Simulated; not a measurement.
Predict the output of the script below (the DFT code, driven from Python).

Input file `ges.vasp`:
```text
GeS
1.0
   1.93411895   -5.52899782    0.00000000
   1.93411895    5.52899782    0.00000000
   0.00000000    0.00000000    3.86175071
Ge S
2 2
Direct
   0.86169985    0.13830015    0.25000000
   0.13830015    0.86169985    0.75000000
   0.64909672    0.35090328    0.25000000
   0.35090328    0.64909672    0.75000000
```

The script, `ges.py`:
```python
"""Where the band-edge states of GeS lie."""

import itertools
import logging
import sys

import dft as az
from ase.io import read
import numpy as np

logging.basicConfig(stream=sys.stdout, format="%(name)s: %(message)s")
log = logging.getLogger("calc")
log.setLevel(logging.INFO)


def main() -> None:
    atoms = read("ges.vasp", format="vasp")
    structure = az.Crystal.from_ase(atoms)

    model = (
        structure.calculation()
        .functional(az.Functional.LDA)
        .basis(31 * az.Ry)
        .kpoints(5)
        .occupations("fixed")
        .band_densities([("v1", "v1"), ("c1", "c1")])
    )
    res = model.run()
    data = res.report
    # share of each window within a sphere about each atom, summed on the grid
    cell = np.asarray(res.lattice.cell_ang)
    for names, window in zip([("v1", "v1"), ("c1", "c1")], res.band_densities().windows):
        density = window.outcome.density
        rho = density.channels[0].density_e_per_ang3
        axes = density.fft_grid_basis @ cell
        points = np.stack(np.meshgrid(*(np.arange(n) / n for n in rho.shape), indexing="ij"), axis=-1)
        print("bands", names, "electrons", np.round(window.outcome.n_electrons, 3), "peak", round(float(rho.max()), 3), "e/A^3")
        for index, site in enumerate(res.lattice.sites):
            offset = points - np.asarray(site.position_ang) @ np.linalg.inv(axes)
            offset -= np.round(offset)
            distance = np.min([np.linalg.norm((offset + image) @ axes, axis=-1) for image in itertools.product((-1, 0, 1), repeat=3)], axis=0)
            log.info(f"   {index} {site.symbol:2s} {100 * rho[distance < 1.2].sum() / rho.sum():5.1f} % within 1.2 A")


if __name__ == "__main__":
    main()
```

```console
$ python ges.py
bands ('v1', 'v1') electrons [2.] peak 0.184 e/A^3
calc:    0 Ge  11.6 % within 1.2 A
calc:    1 Ge  11.6 % within 1.2 A
calc:    2 S   23.8 % within 1.2 A
calc:    3 S   23.8 % within 1.2 A
bands ('c1', 'c1') electrons [2.] peak 0.08 e/A^3
calc:    0 Ge  16.7 % within 1.2 A
calc:    1 Ge  16.7 % within 1.2 A
calc:    2 S   10.4 % within 1.2 A
calc:    3 S   10.4 % within 1.2 A
```

The structure comes from a database of computed cells and needn't be a stable or known phase. The windows are summed over all k-points with every state counted as full, the empty ones too; where a window cuts a degenerate level its bands share the weight. Values near the nuclei depend on the potentials. Spheres that overlap count density twice, so shares are no populations. Wall time of the script: 4 s on 1 thread of Arm Neoverse V2, with other jobs on the host, peak memory 0.33 GiB.

(Lines on the test bed's own set-up are left out of the output.)
